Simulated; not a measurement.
# WN2: ab initio molecular dynamics

Aim: for WN2, run short molecular dynamics at set temperatures.

Computed with an electronic-structure code (DFT PBE, scalar-relativistic, plane waves, PAW, unless a step's input says otherwise).

## 1. The starting structure

It takes space group P6_3/mmc (No. 194, hexagonal). Conventional cell: a = 2.923 Å, b = 2.923 Å, c = 7.761 Å, α = 90.00°, β = 90.00°, γ = 120.00°. W (site symmetry -6m2) is surrounded by 6 N at 2.09 Å. Around N (site symmetry 3m) lie 1 N at 1.40 Å.

As a file:

```
W N
1.0
     2.92256    0.00000    0.00000
    -1.46128    2.53101    0.00000
     0.00000    0.00000    7.76140
W N
2 4
Direct
  0.33333 0.66667 0.75000
  0.66667 0.33333 0.25000
  0.00000 0.00000 0.90959
  0.00000 0.00000 0.09041
  0.00000 0.00000 0.40959
  0.00000 0.00000 0.59041
```

Source of the structure: the Materials Project (structure only).

## 2. A first look at the start

Contents of input.yaml:

```yaml
crystal:
  lattice:
    - [2.9225578915, 0.0, 0.0]
    - [-1.4612789458, 2.5310093781, 0.0]
    - [0.0, 0.0, 7.76139633]
  atoms:
    - { symbol: W, position: [0.33333333, 0.66666667, 0.75] }
    - { symbol: W, position: [0.66666667, 0.33333333, 0.25] }
    - { symbol: "N", position: [0.0, 0.0, 0.9095909] }
    - { symbol: "N", position: [0.0, 0.0, 0.0904091] }
    - { symbol: "N", position: [0.0, 0.0, 0.4095909] }
    - { symbol: "N", position: [0.0, 0.0, 0.5904091] }
basis:
  ecutwfc: 420
kpoints:
  mp_grid: { grid: [9, 9, 4] }
hamiltonian:
  xc: pbe
scf:
  occupations: { method: gaussian, width: 0.1 }
output:
  forces: true
  stress: true
  eigenvalues: true
```

On the command line:

```
dft run input.yaml --threads 4 --pin off --max-ram 5120MiB --backend cpu --events-out ev --progress --plain --runs-dir out
```

What it wrote (excerpt; [...] marks lines left out):

```text
Warning: RAYON_NUM_THREADS=4 ignored (pool sized by the plan → 4); use --threads N
[...]
Pseudopotentials: kind: paw
Pseudopotential: W, paw, valence charge 14, recommended cutoff 420 eV (normal), W.paw
Pseudopotential: N, paw, valence charge 5, recommended cutoff 420 eV (normal), N.paw
Functional definition: PBE
[...]
Crystal: 6 atoms, lattice volume = 57.411 Å³
Basis set: ecut = 420 eV, 1117 PW (Γ), exchange–correlation on 40×40×108 points (8 copies of the dense FFT grid, shifted against one another)
Bands: 30, of which v1, the nominal top of the filled ones, is band 24 counted from 1 (23 counted from 0)
Symmetry: 24 space group operations
Space group: P63/mmc (ITA 194), of the structure as read, at distance tolerance 3.9e-5 Å
k-points: 36 of 324
[...]
SCF iter   1: F=—  HF=-22307.225681 eV  |F-HF|=—  |Δ(HF+E_count)|=         —  Δρ=1.24e-2  dr2=6.06e-2  ethr=1.77e-3  ⟨swp⟩=5.8  Hψ=4663  notcnv=0
[...]
SCF iter   6: F=-22307.221810 eV  HF=-22307.221810 eV  |F-HF|=1.72e-8  |Δ(HF+E_count)|=   1.13e-6  Δρ=7.06e-6  dr2=1.91e-8  ethr=2.08e-10  ⟨swp⟩=9.2  Hψ=5134  notcnv=0
[...]
SCF converged after 6 iterations
Free energy (F): -22307.221810 eV
[...]
E sigma→0 (E₀):  -22307.221810 eV
Fermi energy:    18.260364 eV
[...]
--- Forces (eV/Å), atoms counted from 1 ---
  atom   1  W      0.00000000    -0.00000000     0.00000000
  atom   2  W     -0.00000000     0.00000000     0.00000000
  atom   3  N      0.00000000    -0.00000000     0.05316746
  atom   4  N     -0.00000000     0.00000000    -0.05316746
  atom   5  N     -0.00000000     0.00000000     0.05316746
  atom   6  N      0.00000000    -0.00000000    -0.05316746
[...]
--- Stress (GPa, compression-positive) ---
        2.971447      -0.000000       0.000000
       -0.000000       2.971447       0.000000
        0.000000       0.000000       4.148091
  P = ⅓ Tr σ = 3.3637 GPa (33.637 kbar)
--- Band table (eV; the first three rows and the last of 36) ---
[...]
```

Wall time 0.84 s (4 threads of Arm Neoverse V2, shared host); peak memory 0.36 GiB.

No relaxation comes first: the listed cell is the starting point.

## 3. Reference: the perfect supercell

Contents of input.yaml:

```yaml
crystal:
  lattice:
    - [4.3838368373, -2.531009378, 0.0]
    - [-1.0e-10, 5.0620187562, 0.0]
    - [0.0, 0.0, 7.76139633]
  atoms:
    - { symbol: W, position: [0.0, 0.3333333333, 0.75] }
    - { symbol: W, position: [0.6666666667, 0.6666666667, 0.75] }
    - { symbol: W, position: [0.3333333333, 1.0, 0.75] }
    - { symbol: W, position: [0.3333333333, 0.3333333333, 0.25] }
    - { symbol: W, position: [0.0, 0.6666666667, 0.25] }
    - { symbol: W, position: [0.6666666667, 1.0, 0.25] }
    - { symbol: "N", position: [0.0, 0.0, 0.9095909] }
    - { symbol: "N", position: [0.6666666667, 0.3333333333, 0.9095909] }
    - { symbol: "N", position: [0.3333333333, 0.6666666667, 0.9095909] }
    - { symbol: "N", position: [0.0, 0.0, 0.0904091] }
    - { symbol: "N", position: [0.6666666667, 0.3333333333, 0.0904091] }
    - { symbol: "N", position: [0.3333333333, 0.6666666667, 0.0904091] }
    - { symbol: "N", position: [0.0, 0.0, 0.4095909] }
    - { symbol: "N", position: [0.6666666667, 0.3333333333, 0.4095909] }
    - { symbol: "N", position: [0.3333333333, 0.6666666667, 0.4095909] }
    - { symbol: "N", position: [0.0, 0.0, 0.5904091] }
    - { symbol: "N", position: [0.6666666667, 0.3333333333, 0.5904091] }
    - { symbol: "N", position: [0.3333333333, 0.6666666667, 0.5904091] }
  symmetry: { detect: false }
basis:
  ecutwfc: 420
kpoints:
  mp_grid: { grid: [2, 2, 2], shift: [0.5, 0.5, 0.5] }
hamiltonian:
  xc: pbe
scf:
  occupations: { method: gaussian, width: 0.1 }
output:
  forces: true
  stress: true
  eigenvalues: true
```

On the command line:

```
dft run input.yaml --threads 4 --pin off --max-ram 5120MiB --backend cpu --events-out ev --progress --plain --runs-dir out
```

What it wrote (excerpt; [...] marks lines left out):

```text
Warning: RAYON_NUM_THREADS=4 ignored (pool sized by the plan → 4); use --threads N
[...]
[... 4 set-up lines as earlier in the session ...]
[...]
Crystal: 18 atoms, lattice volume = 172.234 Å³
Basis set: ecut = 420 eV, 3391 PW (Γ), exchange–correlation on 72×72×108 points (8 copies of the dense FFT grid, shifted against one another)
Bands: 90, of which v1, the nominal top of the filled ones, is band 72 counted from 1 (71 counted from 0)
Symmetry: 1 space group operations
k-points: 4 of 8 (time reversal used)
[...]
SCF iter   1: F=—  HF=-66921.688811 eV  |F-HF|=—  |Δ(HF+E_count)|=         —  Δρ=1.26e-2  dr2=1.95e-1  ethr=1.77e-3  ⟨swp⟩=6.0  Hψ=1379  notcnv=0
[...]
SCF iter   6: F=-66921.674339 eV  HF=-66921.674339 eV  |F-HF|=3.42e-8  |Δ(HF+E_count)|=   2.82e-6  Δρ=6.78e-6  dr2=5.05e-8  ethr=6.94e-11  ⟨swp⟩=10.5  Hψ=1783  notcnv=0
[...]
SCF converged after 6 iterations
Free energy (F): -66921.674339 eV
[...]
E sigma→0 (E₀):  -66921.674339 eV
Fermi energy:    17.948017 eV
[...]
--- Forces (eV/Å), atoms counted from 1 ---
  atom   1  W     -0.06235753    -0.03603577    -0.00002089
  atom   2  W     -0.06232922    -0.03598504    -0.00002103
  atom   3  W     -0.06238675    -0.03598853    -0.00002072
  atom   4  W      0.06239302     0.03601132     0.00000138
  atom   5  W      0.06234676     0.03596930     0.00000141
  atom   6  W      0.06233500     0.03602805     0.00000116
  atom   7  N      0.06292529     0.03633026     0.01734549
  atom   8  N      0.06292626     0.03633016     0.01732787
[...]
--- Stress (GPa, compression-positive) ---
        2.763409      -0.257045       0.000001
       -0.257045       3.060210       0.000000
        0.000000       0.000000       4.052860
  P = ⅓ Tr σ = 3.2922 GPa (32.922 kbar)
--- Band table (eV) ---
[...]
```

It took 1.4 s on 4 threads of Arm Neoverse V2, shared host; peak memory 0.53 GiB.

## 4. A trajectory at 2600 K

88 steps of 4 fs with a Langevin thermostat, velocities drawn for 2600 K, at 1.10 times the reference volume.

input.yaml: that of step 3 with these lines changed.

```diff
@@ -2,5 +2,5 @@
   lattice:
-    - [4.3838368373, -2.531009378, 0.0]
-    - [-1.0e-10, 5.0620187562, 0.0]
-    - [0.0, 0.0, 7.76139633]
+    - [4.5253475966, -2.612710653, 0.0]
+    - [-1.0e-10, 5.2254213061, 0.0]
+    - [0.0, 0.0, 8.0119350996]
   atoms:
@@ -24,3 +24,2 @@
     - { symbol: "N", position: [0.3333333333, 0.6666666667, 0.5904091] }
-  symmetry: { detect: false }
 basis:
@@ -32,3 +31,5 @@
 scf:
-  occupations: { method: gaussian, width: 0.1 }
+  occupations: { method: fermi_dirac, width: 0.2241 }
+  lower_state_search: "off"
+  convergence: { dr2_threshold: 1.0e-07 }
 output:
@@ -36,2 +37,9 @@
   stress: true
-  eigenvalues: true
+md:
+  timestep: 4.0
+  n_steps: 88
+  ensemble: nvt_langevin
+  temperature: 2600.0
+  initial_velocities: maxwell_boltzmann
+  seed: 58020
+  friction: 0.02
```

On the command line:

```
dft run input.yaml --threads 4 --pin off --max-ram 5120MiB --backend cpu --events-out ev --progress --plain --runs-dir out
```

What it wrote (excerpt; [...] marks lines left out):

```text
Warning: md: disabling space-group detection — thermal motion breaks the input geometry's symmetry, so no spatial operation reduces the k-mesh or symmetrises the density; time reversal is kept, so that k and −k are solved as one point where they differ and the mesh holds both, and exact [...]
Warning: output.stress: scf.convergence.dr2_threshold = 1e-7 eV (the SCF's general default) is looser than the 1.8e-9 eV advised for a printed stress (1e-10 eV for each atom of the cell: 18). What an SCF threshold leaves in a stress goes as its square root, and in the free energy as the [...]
Warning: RAYON_NUM_THREADS=4 ignored (pool sized by the plan → 4); use --threads N
band count auto-derived: 93 (N_el = 144.0; filled up to band 72; 90 by the electrons, moments and atoms)
[...]
[... 4 set-up lines as earlier in the session ...]
[...]
Crystal: 18 atoms, lattice volume = 189.457 Å³
Basis set: ecut = 420 eV, 3705 PW (Γ), exchange–correlation on 72×72×108 points (8 copies of the dense FFT grid, shifted against one another)
Bands: 93, of which v1, the nominal top of the filled ones, is band 72 counted from 1 (71 counted from 0)
[... 1 set-up line as earlier in the session ...]
k-points: 4 of 8 (time reversal used)
[...]
SCF iter   1: F=—  HF=-66920.336053 eV  |F-HF|=—  |Δ(HF+E_count)|=         —  Δρ=1.04e-2  dr2=1.69e-1  ethr=1.77e-3  ⟨swp⟩=5.0  Hψ=1446  notcnv=0
[...]
md step     0: t =     0.00 fs  T =  2455.6 K  F+E_penalty+E_count = -66920.32987135 eV  E_kin = 5.713292 eV  P_inst = -22.6112 GPa  (6 SCF iters)
[...]
md step     5: t =    20.00 fs  T =  1453.8 K  F+E_penalty+E_count = -66915.09273188 eV  E_kin = 3.382451 eV  P_inst = -15.9241 GPa  (6 SCF iters)
[...]
md step    10: t =    40.00 fs  T =  2807.3 K  F+E_penalty+E_count = -66915.88058919 eV  E_kin = 6.531674 eV  P_inst = -13.0556 GPa  (7 SCF iters)
[...]
md step    15: t =    60.00 fs  T =  3110.3 K  F+E_penalty+E_count = -66915.64264876 eV  E_kin = 7.236687 eV  P_inst = -12.6362 GPa  (7 SCF iters)
[...]
md step    19: t =    76.00 fs  T =  2287.5 K  F+E_penalty+E_count = -66915.99524683 eV  E_kin = 5.322287 eV  P_inst = -15.4369 GPa  (7 SCF iters)
md step    20: t =    80.00 fs  T =  1682.5 K  F+E_penalty+E_count = -66915.33095673 eV  E_kin = 3.914572 eV  P_inst = -14.1278 GPa  (7 SCF iters)
```

## 5. More of the same log: dynamics (nvt_langevin) at 2600 K, volume x 1.1

The log, continued (excerpt; [...] marks lines left out):

```text
md step    21: t =    84.00 fs  T =  2081.4 K  F+E_penalty+E_count = -66915.39634471 eV  E_kin = 4.842823 eV  P_inst = -13.9152 GPa  (7 SCF iters)
[...]
md step    38: t =   152.00 fs  T =  1729.5 K  F+E_penalty+E_count = -66913.62034454 eV  E_kin = 4.023901 eV  P_inst = -8.1675 GPa  (7 SCF iters)
[...]
md step    55: t =   220.00 fs  T =  3280.0 K  F+E_penalty+E_count = -66916.35858466 eV  E_kin = 7.631597 eV  P_inst = -7.9225 GPa  (7 SCF iters)
[...]
md step    72: t =   288.00 fs  T =  2222.1 K  F+E_penalty+E_count = -66915.07741639 eV  E_kin = 5.170108 eV  P_inst = -13.1010 GPa  (7 SCF iters)
[...]
md step    87: t =   348.00 fs  T =  1906.6 K  F+E_penalty+E_count = -66916.06225601 eV  E_kin = 4.436019 eV  P_inst = -16.7578 GPa  (7 SCF iters)
[...]
SCF converged after 7 iterations
Free energy (F): -66916.119997 eV
[...]
E sigma→0 (E₀):  -66915.991650 eV
Entropy (-TS):   -0.256693 eV (-14.261 meV/atom)
Fermi energy:    15.987980 eV
[...]
--- Forces (eV/Å), atoms counted from 1 ---
  atom   1  W     -1.21855675    -6.91648660    -4.36617996
  atom   2  W     -4.65614133    -2.30537179    -2.10988938
  atom   3  W     -0.18911487     0.83314545    -1.22103196
  atom   4  W     -0.12087095    -1.45735172    -1.48642788
  atom   5  W      0.74053065     2.15768737     0.43675060
  atom   6  W     -2.61467386     2.50770365    -2.52166948
  atom   7  N      2.11885402     2.61643519     0.33744694
  atom   8  N     -1.00813105    -0.33979053     1.28480694
[...]
--- Stress (GPa, compression-positive) ---
      -14.490915       0.040916       3.411435
        0.040916     -16.308751       0.256006
        3.411435       0.256006     -23.320232
  P = ⅓ Tr σ = -18.0400 GPa (-180.400 kbar)
--- MD trajectory: 88 steps, t = 0.0 → 352.0 fs ---
  final state: T = 1957.1 K   F+E_penalty+E_count = -66916.11999687 eV   E_kin = 4.553482 eV
```

Run time: 2.5 min. Hardware: 4 threads of Arm Neoverse V2, shared host; peak memory 0.65 GiB.

## 6. Along the run

Every 4 steps (energy changes from step 0; pressure with its kinetic part):

```csv
time (fs),T (K),potential (meV/atom),pressure (GPa)
0.0,2456,0.0,-22.6
16.0,1133,293.6,-15.1
32.0,2485,234.6,-16.4
48.0,1655,389.7,-6.2
64.0,2927,240.9,-14.2
80.0,1682,277.7,-14.1
96.0,3122,236.3,-14.1
112.0,1518,367.4,-10.1
128.0,1660,341.1,-13.0
144.0,2103,341.7,-11.2
160.0,1991,368.5,-5.0
176.0,1689,405.8,-5.6
192.0,2504,285.0,-11.7
208.0,2166,292.6,-10.0
224.0,3560,247.4,-6.1
240.0,1915,339.3,-7.9
256.0,2235,235.6,-13.4
272.0,2816,270.9,-14.6
288.0,2222,291.8,-13.1
304.0,2093,333.8,-9.8
320.0,1866,280.7,-11.2
336.0,1829,263.0,-15.6
352.0,1957,233.9,-15.5
```

Positions and forces at chosen times:

```xyz
18
Lattice="4.525 -2.613 0.000 0.000 5.225 0.000 0.000 0.000 8.012" Properties=species:S:1:pos:R:3:forces:R:3 pbc="T T T" time_fs=236.0 T_K=1618
W    -0.099    1.775    5.754    0.184    1.594    0.136
W     2.907    1.862    5.750    1.529    1.037   -1.055
W     1.414    4.431    5.673    0.963    0.640    0.706
W     1.519    0.909    1.990    0.877    2.473   -5.028
W     0.107    3.590    1.622   -2.231   -1.241    1.660
W     3.084    3.735    1.826   -1.104   -1.450   -0.875
N     0.132   -0.015    7.096   -1.315    0.708   -1.337
N     2.963    0.234    6.907   -0.519   -1.223    3.027
N     1.353    2.735    6.635    1.067   -0.823    3.928
N     0.205   -0.191    0.415   -0.411    3.436    0.033
N     2.985    0.307    0.494    0.988   -1.961   -0.046
N     1.745    2.686    0.495   -1.614    0.824    3.013
N    -0.058    0.313    3.177    0.501   -1.351   -2.956
N     3.034    0.227    3.257   -1.237   -0.739   -3.373
N     1.194    2.714    3.027    4.183   -1.061    0.180
N     0.096    0.215    4.508   -2.297   -1.718    0.866
N     2.938    0.164    4.615    0.918   -0.509   -0.944
N     1.366    2.628    4.352   -0.482    1.364    2.064
18
Lattice="4.525 -2.613 0.000 0.000 5.225 0.000 0.000 0.000 8.012" Properties=species:S:1:pos:R:3:forces:R:3 pbc="T T T" time_fs=352.0 T_K=1957
W    -0.057    2.149    5.918   -1.219   -6.916   -4.366
W     3.054    2.007    5.851   -4.656   -2.305   -2.110
W     1.479    4.532    5.830   -0.189    0.833   -1.221
W     1.467    1.091    1.826   -0.121   -1.457   -1.486
W    -0.086    3.555    1.770    0.741    2.158    0.437
W     3.044    3.542    1.859   -2.615    2.508   -2.522
N    -0.082    0.056    7.066    2.119    2.616    0.337
N     2.963    0.241    7.114   -1.008   -0.340    1.285
N     1.327    2.735    7.029    3.719    2.573    3.121
N     0.069    0.202    0.392   -1.362   -1.098    3.720
N     2.833    0.091    0.583    1.837    0.742   -0.151
N     1.429    2.852    0.447   -0.309   -1.153    1.994
N    -0.088    0.206    3.053    0.959   -1.695    1.465
N     2.998   -0.030    3.149   -0.185    2.278   -0.190
N     1.446    2.968    3.065    0.145   -2.829    0.820
N    -0.209    0.094    4.521    3.223    1.754   -0.405
N     2.988    0.158    4.623   -0.708    0.357   -1.425
N     1.478    2.724    4.504   -0.371    1.974    0.697
```

Pair distribution functions g(r) over the second half, up to half the cell's height:

```csv
r (Å),N-N,N-W
1.05,0.0,0.0
1.15,0.1,0.0
1.25,0.5,0.0
1.35,1.6,0.0
1.45,2.1,0.0
1.55,1.0,0.0
1.65,0.3,0.0
1.75,0.1,0.0
1.85,0.1,0.2
1.95,0.1,1.8
2.05,0.0,4.3
2.15,0.0,4.2
```

## 7. Results

| quantity | value |
| --- | --- |
| mean temperature, second half (2600 K run) | 2233 K, spread 492 K |
| mean pressure, second half (2600 K run) | -11.4 GPa |
| mean potential energy above the perfect cell (2600 K run) | 363 meV/atom |
| mean square move, first to last frame (2600 K run) | N 0.02, W 0.02 Å² |

In words: Over the second half of the 2600 K run the temperature averages 2233 K, with a standard deviation of 492 K. Among the stored frames no atom gets farther than 0.5 Å from its first place (drift of the whole removed), against a shortest distance of 1.45 Å, so within this short run the atoms stay near their sites. The time step is on the long side for these atoms. The trajectories are far too short for converged averages. Spin-orbit coupling is left out, which matters for the bands of W.
